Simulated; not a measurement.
Geometry optimisation: input, command and trajectory.

```yaml
crystal:
  lattice:
    - [0.0, 2.732, 2.732]
    - [2.732, 0.0, 2.732]
    - [2.732, 2.732, 0.0]
  atoms:
    - { symbol: Sc, position: [0.0, 0.0, 0.0] }
    - { symbol: As, position: [0.5, 0.5, 0.5] }
basis:
  ecutwfc: 420
kpoints:
  mp_grid: { grid: [14, 14, 14] }
hamiltonian:
  xc: pbe
scf:
  occupations: { method: gaussian, width: 0.1 }
output:
  forces: true
  stress: true
  eigenvalues: true
  write_density: true
  write_potential: true
  elf: true
  volumetric_format: npy
relax:
  adjacent_minimum: "off"
  f_tol: 0.005
  max_steps: 80
  cell: { stress_tol: 0.05 }
```

```bash
dft run input.yaml --threads 1 --pin off --max-ram 2560MiB --backend cpu --events-out ev --progress --plain --runs-dir out
```

Method: DFT PBE, scalar-relativistic, plane waves, PAW.

Of 4 frames 3 are shown, positions in Å and forces in eV/Å; the SCF threshold varies from step to step. Steps run on the plane waves of an earlier cell, with a Pulay correction in the pressure. The basis is chosen afresh for the last frame, the zero of the energies, and at times for earlier ones too; energy and pressure step there, also at an unchanged geometry.

```xyz
2
Lattice="0.0000 2.7320 2.7320 2.7320 0.0000 2.7320 2.7320 2.7320 0.0000" Properties=species:S:1:pos:R:3:forces:R:3 pbc="T T T" step=1 free_energy_over_end_meV_per_atom=0.65 pressure_GPa=0.94
Sc    0.0000    0.0000    0.0000    0.0000    0.0000    0.0000
As    2.7320    2.7320    2.7320    0.0000    0.0000    0.0000
2
Lattice="0.0000 2.7487 2.7487 2.7487 0.0000 2.7487 2.7487 2.7487 0.0000" Properties=species:S:1:pos:R:3:forces:R:3 pbc="T T T" step=2 free_energy_over_end_meV_per_atom=0.36 pressure_GPa=-0.62
Sc    0.0000    0.0000    0.0000    0.0000    0.0000    0.0000
As    2.7487    2.7487    2.7487    0.0000    0.0000    0.0000
2
Lattice="0.0000 2.7420 2.7420 2.7420 0.0000 2.7420 2.7420 2.7420 0.0000" Properties=species:S:1:pos:R:3:forces:R:3 pbc="T T T" step=4 free_energy_over_end_meV_per_atom=0.00 pressure_GPa=-0.01
Sc    0.0000    0.0000    0.0000    0.0000    0.0000    0.0000
As    2.7420    2.7420    2.7420    0.0000    0.0000    0.0000
```

The run took 12 s on 1 thread of AMD EPYC 7B13 (Zen 3), with other jobs on the host, peak memory 0.45 GiB.